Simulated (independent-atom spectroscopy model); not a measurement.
BaAgP: calculated X-ray and electron spectroscopy data

Density 5.936 g/cm³ (from a cell in the Crystallography Open Database); formula mass 276 g/mol; mass fractions Ba 49.7 %, Ag 39.1 %, P 11.2 %.

**Microprobe k-ratios.** Simulated microprobe data: single-scattering Monte Carlo (8000 tracks, Dirac elastic cross sections, Joy-Luo stopping), k-ratios against notional pure-element standards, absorption on the way out, no fluorescence or Coster-Kronig feeding. H to Be give no line.

Beam 25 keV at normal incidence, take-off angle 52.5°.

```
 line  mass share (%)  k-ratio  k / mass fraction  escaping fraction  mean depth (nm)
Ba Lα            49.7    0.417               0.84               0.77              630
Ag Lα            39.1    0.351               0.90               0.70              670
 P Kα            11.2   0.0733               0.65               0.48              700
```

**Electron backscattering and penetration.** Monte Carlo simulation with 6000 electron tracks, free-atom Dirac elastic cross sections and the Joy-Luo stopping power; no straggling, secondaries or channelling.

Beam tilt 0° from the normal.

```tsv
beam (keV)	backscatter coefficient	mean exit energy / beam energy	depth holding 99 % of tracks (nm)	median deposition depth (nm)	radius holding 90 % of exits (nm)
15	0.38	0.73	1000	310	540
25	0.38	0.73	2300	690	1300
50	0.39	0.73	7200	2200	3900
```

Run times: of two timed runs behind this (inputs of 6 atoms), the shorter took 1 s of wall time and the longer 2.6 s, on one thread of Intel Xeon at 2.6 GHz (Ice Lake). The hosts were shared with other jobs, which can slow a run.
